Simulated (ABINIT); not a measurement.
Crystal: BeSe.

```
Se Be
1.0
     0.00000    2.53500    2.53500
     2.53500    0.00000    2.53500
     2.53500    2.53500    0.00000
Se Be
1 1
Direct
  0.75000 0.75000 0.75000
  0.00000 0.00000 0.00000
```

Base run:

```yaml
Program: ABINIT 10.8.3 (patched build)
Functional: PBEsol
Potentials_or_basis: JTH PAW PBE v2.0
Cutoff: 626 eV
k_mesh: 9 × 9 × 9
Occupations: fermi-dirac, width 0.05 eV
Spin: no spin polarisation
```

Its results: band gap on the k mesh 2.46 eV, indirect (least direct gap 4.56 eV); pressure 2.9 GPa.

**Question.** The run is repeated on the same cell with these changes: functional from PBEsol to RPBE. What comes out?

**Answer.** Band gap on the k mesh 2.71 eV, indirect (least direct gap 4.84 eV); pressure 7.4 GPa.

RPBE binds less tightly than PBEsol, so the same cell stands under more pressure.

Caveats: the PAW data sets were made with another functional, which shifts forces and pressure a little; an odd mesh through Γ misses points on the zone boundary, where band edges often lie.

Wall time of the runs with 2 atoms in the input: RPBE single point, 13 s; PBEsol single point, 17 s. They ran on one thread of Arm Neoverse V1. Launch command: `abinit run.abi > log 2>&1`. The times give a sense of scale, and aren't a controlled comparison. The hosts were shared with other jobs.
